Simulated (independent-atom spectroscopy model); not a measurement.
Data sheet for Rb₂SnBr₆ from an independent-atom model

Density 4.076 g/cm³ (from a DFT-relaxed cell); formula mass 769 g/mol; mass fractions Rb 22.2 %, Sn 15.4 %, Br 62.3 %.

**X-ray fluorescence.** Calculated with the Sherman equation for a thick sample under monochromatic light: primary fluorescence only, ideal detector. Only a fixed set of main lines is modelled (Kα, Kβ; from Sc Lℓ, Lη, Lα, Lβ1-4,6,15, Lγ1-3; from Gd Mα and Mβ, which are rough), and Siegbahn partners within 80 eV are merged at their weighted mean. Lines under 1 keV or 0.3 % are left out.

Conditions: 40 keV photons, incidence 45°, take-off 45° from the surface.

```csv
energy (keV),assignment,relative intensity,depth (μm)
11.908,"Br Kα1,2",100.0,35
13.290,"Br Kβ1,3",19.2,44
13.375,"Rb Kα1,2",55.8,44
13.469,Br Kβ2,1.5,45
14.958,"Rb Kβ1,3",3.7,19
15.185,Rb Kβ2,0.44,20
25.044,Sn Kα2,37.0,47
25.271,Sn Kα1,70.4,48
28.471,"Sn Kβ1,3",24.8,60
29.111,Sn Kβ2,4.8,62
```

The depth is the 1/e sampling depth of each line in this geometry.

**X-ray optical constants.** With n = 1 − δ + iβ, δ and β are computed by summing Henke factors over the formula unit; they are rough near edges. The attenuation length counts photoabsorption alone, and no critical angle is given where β exceeds 0.3 δ.

```csv
hν (eV),δ,β,attenuation length (μm),critical angle (°)
91.84,1.390e-02,1.147e-02,0.0937,–
129,6.728e-03,9.030e-03,0.0847,–
277,4.181e-03,4.199e-03,0.0848,–
929.7,6.520e-04,1.852e-04,0.573,2.07
2120,1.440e-04,5.442e-05,0.855,–
4850,3.090e-05,3.666e-06,5.55,0.450
8047.8,1.118e-05,5.669e-07,21.6,0.271
9251.7,8.408e-06,3.364e-07,31.7,0.235
10800,6.108e-06,1.881e-07,48.6,0.200
17479.3,2.375e-06,1.632e-07,34.6,0.125
22162.9,1.497e-06,6.791e-08,65.6,0.0991
```

The total electron density is 1.07 per Å³.

**Photoelectron survey.** Simulated survey. Each area is atoms × Dirac-Hartree-Slater cross section × dipole angular factor (unpolarised light) × TPP-2M mean free path, with flat transmission and tabulated elemental binding energies, so there are no chemical shifts. The TPP-2M gap parameter is set to 0, which shortens the paths if the solid is an insulator. At this photon energy non-dipole terms are ignored and TPP-2M is extrapolated. Listed are full shells bound by more than 14 eV, with kinetic energy above 150 eV and area above 1 % of the strongest (a doublet is listed only if both partners pass the cuts on binding and kinetic energy, and then whole if its stronger partner passes 1 %); Auger lines and the 2s levels of N, O and F are left out, and shallow levels are bands in real solids.

Conditions: photon energy 9251.7 eV, 60° between source and analyser.

```tsv
binding energy (eV)	assignment	relative intensity
27.0	Br 4s	2.2
30.5	Rb 4s	1.0
83.6	Sn 4p	3.3
137.1	Sn 4s	2.0
182.0	Br 3p3/2	11.5
189.0	Br 3p1/2	6.4
239.1	Rb 3p3/2	5.2
248.7	Rb 3p1/2	2.9
257.0	Br 3s	18.7
326.7	Rb 3s	7.5
484.9	Sn 3d5/2	2.4
493.2	Sn 3d3/2	1.8
714.6	Sn 3p3/2	10.9
756.5	Sn 3p1/2	6.3
884.7	Sn 3s	9.2
1550.0	Br 2p3/2	71.0
1596.0	Br 2p1/2	39.4
1782.0	Br 2s	100.0
1804.0	Rb 2p3/2	30.3
1864.0	Rb 2p1/2	16.9
2065.0	Rb 2s	37.8
3929.0	Sn 2p3/2	46.6
4156.0	Sn 2p1/2	26.2
4465.0	Sn 2s	28.6
```

**Photon attenuation.** Mixture-rule values, computed from tabulated elemental coefficients (Elam et al. 2002): photoabsorption, coherent and incoherent scattering.

```tsv
hν (keV)	μ/ρ (cm²/g)	half-value layer (mm)	photo (%)	coherent (%)	incoherent (%)
2.71	1518	0.00112	99.7	0.3	0.0
59.1	3.423	0.497	91.7	4.7	3.5
59.54	3.354	0.507	91.6	4.8	3.6
80	1.520	1.12	85.7	6.3	7.9
100	0.8598	1.98	78.7	7.6	13.7
122.1	0.5354	3.18	70.1	8.5	21.4
140.5	0.3947	4.31	62.8	9.0	28.3
182	0.2425	7.01	47.6	9.0	43.4
356	0.1084	15.7	15.6	5.6	78.8
661.7	0.07189	23.7	4.8	2.5	92.7
```
